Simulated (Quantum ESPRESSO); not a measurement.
A run of Quantum ESPRESSO 7.5:

The input pw.in:

```
&CONTROL
  calculation = 'scf'
  prefix = 'pwscf'
  outdir = './tmp'
  pseudo_dir = './pseudo'
  tprnfor = .true.
  tstress = .true.
  disk_io = 'low'
/
&SYSTEM
  ibrav = 0
  nat = 3
  ntyp = 2
  ecutwfc = 55
  ecutrho = 440
  nbnd = 15
  occupations = 'smearing'
  smearing = 'fd'
  degauss = 0.00367493
/
&ELECTRONS
  conv_thr = 6d-10
  electron_maxstep = 120
  mixing_beta = 0.5
/
ATOMIC_SPECIES
Ge    72.6300 ge_pbe_v1.4.uspp.F.UPF
Mg    24.3050 Mg.pbe-n-kjpaw_psl.0.3.0.UPF
CELL_PARAMETERS angstrom
   0.0000000000    3.1890000000    3.1890000000
   3.1890000000    0.0000000000    3.1890000000
   3.1890000000    3.1890000000    0.0000000000
ATOMIC_POSITIONS crystal
Ge     0.0000000000    0.0000000000    0.0000000000
Mg     0.7500000000    0.7500000000    0.7500000000
Mg     0.2500000000    0.2500000000    0.2500000000
K_POINTS automatic
7 7 7 0 0 0
```

The input pp_density.in:

```
&INPUTPP
  prefix = 'pwscf'
  outdir = './tmp'
  filplot = 'density.dat'
  plot_num = 0
/
&PLOT
  nfile = 1
  filepp(1) = 'density.dat'
  iflag = 3
  output_format = 6
  fileout = 'density.cube'
/
```

Contents of pp_potential.in:

```
&INPUTPP
  prefix = 'pwscf'
  outdir = './tmp'
  filplot = 'potential.dat'
  plot_num = 11
/
&PLOT
  nfile = 1
  filepp(1) = 'potential.dat'
  iflag = 3
  output_format = 6
  fileout = 'potential.cube'
/
```

Potentials or basis: SSSP 1.3 efficiency PBE.

Launch:

```sh
$ OMP_NUM_THREADS=1 pw.x -in pw.in > pw.out
$ OMP_NUM_THREADS=1 pp.x -in pp_density.in > pp_density.out
$ OMP_NUM_THREADS=1 pp.x -in pp_potential.in > pp_potential.out
```

Hardware: 1 thread of Arm Neoverse V1, with other jobs on the host.

Q: Estimate the wall time of this run.

A: Wall time 28 s on 1 thread of Arm Neoverse V1, on a shared host, peak memory 0.28 GiB. Counts: scf iterations 7, bands 15, k points 20, g dense 68465.
